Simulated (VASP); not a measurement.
# AlP: band gap with a hybrid functional, by functional

AlP, F-43m (no. 216), 2 atoms in the cell.

| Functional | Gap, path and mesh (eV) | Direct gap, path and mesh (eV) | Gap on the mesh (eV) | Direct gap at Γ (eV) | Time (s) |
|---|---|---|---|---|---|
| HSE03 | 2.09 | 4.08 | 2.09 | 4.08 | 214 |
| HSEsol | 2.18 | 4.20 | 2.18 | 4.20 | 209 |
| B3LYP | 2.94 | 4.74 | 2.94 | 4.74 | 139 |
| r2SCAN0 | 3.13 | 5.34 | 3.13 | 5.34 | 175 |

## Input of the first row

INCAR.step1:
```
PREC = Accurate ; ENCUT = 450
EDIFF = 1E-5 ; ISMEAR = 0
SIGMA = 0.02 ; LREAL = F
LASPH = T ; GGA_COMPAT = F
ALGO = Normal ; NELM = 150
ISIF = 2 ; LWAVE = T
LCHARG = F ; GGA = PE
NBANDS = 11 ; KPAR = 4
```

INCAR.step2, as INCAR.step1 but for:
```
- EDIFF = 1E-5
- LWAVE = T
+ EDIFF = 1E-6
+ LWAVE = F
+ ISTART = 1
+ LHFCALC = T
+ HFSCREEN = 0.3
+ PRECFOCK = Fast
```

KPOINTS:
```
k-points
0
Gamma
  6 6 6
```

KPOINTS_OPT:
```
path GXWKGLUWLK,UX
6
line-mode
reciprocal
 0.0000000000  0.0000000000  0.0000000000  G
 0.5000000000  0.0000000000  0.5000000000  X

 0.5000000000  0.0000000000  0.5000000000  X
 0.5000000000  0.2500000000  0.7500000000  W

 0.5000000000  0.2500000000  0.7500000000  W
 0.3750000000  0.3750000000  0.7500000000  K

 0.3750000000  0.3750000000  0.7500000000  K
 0.0000000000  0.0000000000  0.0000000000  G

 0.0000000000  0.0000000000  0.0000000000  G
 0.5000000000  0.5000000000  0.5000000000  L

 0.5000000000  0.5000000000  0.5000000000  L
 0.6250000000  0.2500000000  0.6250000000  U

 0.6250000000  0.2500000000  0.6250000000  U
 0.5000000000  0.2500000000  0.7500000000  W

 0.5000000000  0.2500000000  0.7500000000  W
 0.5000000000  0.5000000000  0.5000000000  L

 0.5000000000  0.5000000000  0.5000000000  L
 0.3750000000  0.3750000000  0.7500000000  K

 0.6250000000  0.2500000000  0.6250000000  U
 0.5000000000  0.0000000000  0.5000000000  X
```

POSCAR:
```
AlP
1.0
    0.0000000000      2.7255000000      2.7255000000
    2.7255000000      0.0000000000      2.7255000000
    2.7255000000      2.7255000000      0.0000000000
P Al
1 1
Direct
    0.7500000000      0.7500000000      0.7500000000
    0.0000000000      0.0000000000      0.0000000000
```

Commands (each step's output is kept before the next begins):
```
cat potpaw_PBE.64/P/POTCAR potpaw_PBE.64/Al/POTCAR > POTCAR
cp INCAR.step1 INCAR
mpirun -np 4 vasp_std > vasp.out
cp INCAR.step2 INCAR
mpirun -np 4 vasp_std > vasp.out
```

Changes of the last row against the first:
```
(step 2)
- GGA = PE
- HFSCREEN = 0.3
+ METAGGA = R2SCAN
+ AEXX = 0.25
+ HFRCUT = -1
+ LMIXTAU = True
```

VASP 6.6.1 took 214 s on 4 cores (Intel Xeon Platinum 8488C (Sapphire Rapids)), a shared host.
